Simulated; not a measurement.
Runs of the program on SiC (Moissanite 3C). It takes space group F-43m (No. 216, cubic). Conventional cell: a = 4.358 Å, b = 4.358 Å, c = 4.358 Å, α = 90.00°, β = 90.00°, γ = 90.00°. Si (site symmetry -43m) is surrounded by 4 C at 1.89 Å. Around C (site symmetry -43m) lie 4 Si at 1.89 Å.

| level | cutoff (eV) | gap on the mesh (eV) | pressure (GPa) | relaxed volume (Å³/atom) |
| --- | --- | --- | --- | --- |
| r2SCAN | 500 | 1.71 | 0.0 | 10.33 |
| revPBE | 420 | (b) | 0.0 | (c) |
| RPBE | 420 | 1.40 | 0.0 | 10.66 |
| BLYP | 420 | (a) | 0.0 | 10.73 |

Alike in all rows: task relaxation of cell and atoms; potentials or basis built-in PAW; no spin polarisation; cell relaxed; k mesh 10 × 10 × 10; smearing fermi-dirac 0.05 eV.

Problem. Fill in the values left out.

Solution. (a) 1.73; (b) 1.39; (c) 10.62.

Caveats: the plane-wave basis is chosen anew once the cell has moved, so the energies of steps on either side of that aren't comparable; the PAW data sets come from PBE, with cores solved anew for the run's functional, which leaves a small shift of forces and pressure.

A k mesh can miss the band edges.

Wall times with 2 atoms in the input: revPBE cell relaxation, 5.5 s; r2SCAN cell relaxation, 5.5 s; BLYP cell relaxation, 5.6 s; RPBE cell relaxation, 5.8 s. They ran on 2 threads of Arm Neoverse V1. The times give a sense of scale, and aren't a controlled comparison. The hosts were shared, so the times are rough. The program was a development build.
